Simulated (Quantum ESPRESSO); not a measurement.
Runs of Quantum ESPRESSO 7.5 on TePtSe. Symmetry: P3m1, No. 156, trigonal system. The conventional cell has a = 3.908 Å, b = 3.908 Å, c = 5.342 Å, α = 90.00°, β = 90.00°, γ = 120.00°. Around Pt (site symmetry 3m) lie 3 Se at 2.59 Å and 3 Te at 2.65 Å. Te (site symmetry 3m) has 3 Pt at 2.65 Å as nearest neighbours. Around Se (site symmetry 3m) lie 3 Pt at 2.59 Å. The cell comes from a database or a generator and needn't be the stable form of this composition.

| task | level | potentials or basis | form of the LDA correlation | gap on the mesh (eV) | pressure (GPa) | V0 of scaled cells (Å³/atom) | B0 (GPa) | largest force (eV/Å) |
| --- | --- | --- | --- | --- | --- | --- | --- | --- |
| equation of state | PBEsol | GBRV 1.5 PBEsol | - | - | - | (b) | 115 | - |
| band structure | PBEsol | GBRV 1.5 PBEsol | - | none | -1.9 | - | - | (c) |
| band structure | LDA | GBRV 1.5 LDA | PZ81 | none | -3.9 | - | - | 0.32 |
| equation of state | LDA | GBRV 1.5 LDA | PZ81 | - | - | 22.77 | (a) | - |

Alike in all rows: no spin polarisation; cell as given; k mesh 8 × 8 × 5; cutoff (eV) 612; smearing fermi-dirac 0.05 eV.

Fill in the values left out.

(a) 122; (b) 23.17; (c) 0.34.

Caveats: the cell was scaled at fixed shape and fractional positions, which overstates the stiffness of a crystal with free parameters, most of all of layers and chains (some runs).

A k mesh can miss the band edges, and the runs leave out spin-orbit coupling on Pt, Se, Te.

A gap of «none» marks a metal or a gap under the smearing width.

Not every run made on this cell is shown here.

Wall time of the runs with 3 atoms in the input: LDA band structure, 50 s; PBEsol band structure, 53 s; PBEsol equation of state, 2.4 min; LDA equation of state, 2.4 min. They ran on 2 MPI ranks of Intel Xeon 6975P-C (Granite Rapids). Launch command of the longest: `OMP_NUM_THREADS=1 mpirun -n 2 pw.x -nk 2 -in pw.in > pw.out`. The times give a sense of scale, and aren't a controlled comparison. The hosts were shared, so the times are rough.
